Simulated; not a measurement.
HCl on the (100) surface of W, space group Im-3m (No. 229) (top face towards +c; held atoms: 1, 2, 3, 4, 5, 6, 7, 8), one molecule per 40.5 Å². Starting structure (upright, lowest atom H over a top W site; the molecule's atoms stand last):

```yaml
crystal:
  lattice:
    - [6.36712, 0.00000, 0.00000]
    - [0.00000, 6.36712, 0.00000]
    - [0.00000, 0.00000, 25.64992]
  atoms:
    - { symbol: W, position: [0.25000, 0.75000, 0.31189] }
    - { symbol: W, position: [0.25000, 0.25000, 0.31189] }
    - { symbol: W, position: [0.75000, 0.75000, 0.31189] }
    - { symbol: W, position: [0.75000, 0.25000, 0.31189] }
    - { symbol: W, position: [0.50000, 0.50000, 0.37395] }
    - { symbol: W, position: [0.50000, 0.00000, 0.37395] }
    - { symbol: W, position: [0.00000, 0.50000, 0.37395] }
    - { symbol: W, position: [0.00000, 0.00000, 0.37395] }
    - { symbol: W, position: [0.75000, 0.25000, 0.43430] }
    - { symbol: W, position: [0.75000, 0.75000, 0.43430] }
    - { symbol: W, position: [0.25000, 0.25000, 0.43430] }
    - { symbol: W, position: [0.25000, 0.75000, 0.43430] }
    - { symbol: W, position: [0.00000, 0.00000, 0.49905] }
    - { symbol: W, position: [0.00000, 0.50000, 0.49905] }
    - { symbol: W, position: [0.50000, 0.00000, 0.49905] }
    - { symbol: W, position: [0.50000, 0.50000, 0.49905] }
    - { symbol: W, position: [0.25000, 0.75000, 0.55303] }
    - { symbol: W, position: [0.25000, 0.25000, 0.55303] }
    - { symbol: W, position: [0.75000, 0.75000, 0.55303] }
    - { symbol: W, position: [0.75000, 0.25000, 0.55303] }
    - { symbol: Cl, position: [0.75000, 0.25000, 0.70285] }
    - { symbol: H, position: [0.75000, 0.25000, 0.65283] }
```

Level of theory: DFT PBE, scalar-relativistic, plane waves, PAW. Cutoff 420 eV; k points 3×3×1 on the computed 22-atom cell (Γ-centred); Gaussian smearing, width 0.10 eV; no spin polarisation. A dipole correction removes the field between periodic images along c.

E_ads is per molecule, from the clean relaxed slab and the free relaxed molecule; negative means bound; no zero-point or thermal terms, forces under 0.04 eV/Å, and the free molecule is spin-polarised where open-shell. Heights count from the highest slab atom.

Task: How strongly does it adsorb?

Result: -0.02 eV.

Task: Does the molecule survive, and how close does it come to the surface?

Result: It stays whole. Its lowest atom lies 2.96 Å over the highest slab atom; shortest contacts H–W 2.97 Å.

Task: How do the dipole along +c and the top face's work function change?

Result: The dipole changes by -0.219 e·Å a cell, the work function by +0.98 eV.

Each end is the local minimum that its start leads to. This functional has no dispersion correction, so weak binding is underestimated. The pieces were run without spin polarisation.

Wall-clock times, where recorded: PBE cell relaxation, 5 s on 2 threads; PBE single point (3 runs, 2 to 22 atoms), 2.2 to 32 s each on 4 threads; PBE relaxation (4 runs, 2 to 22 atoms), 33 s to 13 min each on 1 to 4 threads. They ran on AMD EPYC 7R32 (Zen 2) or Arm Neoverse V2 (where recorded). Launch command of the longest: `dft run input.yaml --threads 4 --pin off --max-ram 10240MiB --backend cpu --events-out ev --progress --plain --runs-dir out`. This isn't a like-for-like benchmark. Some hosts were shared, so the times are rough. The program was a development build.
